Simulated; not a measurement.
SnSeS:

```
Sn Se S
1.0
     3.76020    0.00000    0.00000
    -1.88010    3.25643    0.00000
     0.00000    0.00000    6.36403
Sn Se S
1 1 1
Direct
  0.33333 0.66667 0.00765
  0.00000 0.00000 0.75771
  0.66667 0.33333 0.23464
```

The cell comes from a database or a generator and needn't be the stable form of this composition.

| Quantity | Value |
| --- | --- |
| Program | unnamed code |
| Task | single point |
| Functional | PBEsol |
| Potentials or basis | built-in PAW |
| Cutoff | 420 eV (not typed: the program's choice for these potentials) |
| k mesh | 8 × 8 × 4 |
| Occupations | fermi-dirac, width 0.05 eV |
| Spin | no spin polarisation |

On this cell: pressure -0.7 GPa; largest force 0.051 eV/Å; band gap on the k mesh 0.93 eV, indirect (least direct gap 1.32 eV).

The same run follows on a disturbed copy (atoms moved at random, drawn with an rms of 0.05 Å):

```
Sn Se S
1.0
     3.76020    0.00000    0.00000
    -1.88010    3.25643    0.00000
     0.00000    0.00000    6.36403
Sn Se S
1 1 1
Direct
  0.32492 0.64884 0.00500
  0.00258 0.00641 0.75804
  0.65970 0.32784 0.23482
```

Problem. What does the disturbed cell give?

Solution. The energy moves by +5.4 meV/atom; pressure -0.6 GPa; largest force 0.494 eV/Å; band gap on the k mesh 0.87 eV, indirect (least direct gap 1.30 eV).

Forces in eV/Å, atoms in the order of the input:
```
Sn  -0.060  0.373  0.319
Se   0.001 -0.304 -0.241
S    0.059 -0.069 -0.078
```

Stress tensor (GPa, compression positive):
```
-1.14  0.00  0.16
 0.00 -0.63  0.73
 0.16  0.73  0.10
```

Caveats: spin-orbit coupling is left out, which moves the levels of the heavy elements; the PAW data sets come from PBE, with cores solved anew for the run's functional, which leaves a small shift of forces and pressure; this functional lacks dispersion, which binds the layers, so the pressure and a relaxed spacing across them are unreliable (some runs).

A k mesh can miss the band edges.

Cost: of two timed runs behind this (PBEsol single point; inputs of 3 atoms), the shorter took 4.8 s of wall time and the longer 12 s, on one thread of Intel Xeon at 2.3 GHz. Launch command: `dft run input.yaml --threads 1 --pin off --max-ram 3584MiB --backend cpu --events-out ev --progress --plain --runs-dir out`. The hosts were shared, so the times are rough. The program was a development build.
